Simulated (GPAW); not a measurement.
MnPt3:

```xyz
4
Lattice="3.9000 0.0000 0.0000 0.0000 3.9000 0.0000 0.0000 0.0000 3.9000" Properties=species:S:1:pos:R:3 pbc="T T T"
Pt    1.9500    1.9500    0.0000
Pt    1.9500    0.0000    1.9500
Pt    0.0000    1.9500    1.9500
Mn    0.0000    0.0000    0.0000
```

- Program: GPAW 26.7.0
- Task: relaxation of cell and atoms
- Functional: PBEsol
- Dispersion: D4
- Potentials or basis: PAW data sets generated in the run's folder for this functional
- Cutoff: 600 eV
- Basis: pw
- k mesh: 5 × 5 × 5
- Occupations: fermi-dirac, width 0.05 eV
- Spin: collinear spin, ferromagnetic start
- Starting moments: [0.0, 0.0, 0.0, 4.0] μB

At the start: pressure -8.1 GPa; volume 14.83 Å³/atom.

Task: Where does the relaxation end?

Result: Over 4 steps the energy falls by 13.9 meV/atom and the volume is 14.31 Å³/atom (-3.5 %); space group Pm-3m (No. 221, to 0.05 Å); moment 4.04 μB per cell.

Step by step:
```tsv
step	energy change (eV)	largest force (eV/Å)	pressure (GPa)	volume (Å³)
1	0.0000	0.0000	-8.13	59.32
2	-0.0218	0.0000	-6.45	58.84
3	-0.0554	0.0000	0.56	57.12
4	-0.0556	0.0000	-0.03	57.26
```

Final structure:
```xyz
4
Lattice="3.8543 0.0000 0.0000 0.0000 3.8543 0.0000 0.0000 0.0000 3.8543" Properties=species:S:1:pos:R:3 pbc="T T T"
Pt    1.9271    1.9271    0.0000
Pt    1.9271    0.0000    1.9271
Pt    0.0000    1.9271    1.9271
Mn    0.0000    0.0000    0.0000
```

Caveat: each step starts from the last one's moments, so a moment once lost doesn't come back; the real-space grid changes only in steps as the cell moves; pairwise dispersion overbinds metals, which lowers pressure and volume.

The PBEsol+D4 cell relaxation behind this (4 atoms in its input) needed 3.4 min of wall time on one thread of Intel Xeon Platinum 8488C (Sapphire Rapids). The host was shared, so the time is rough.
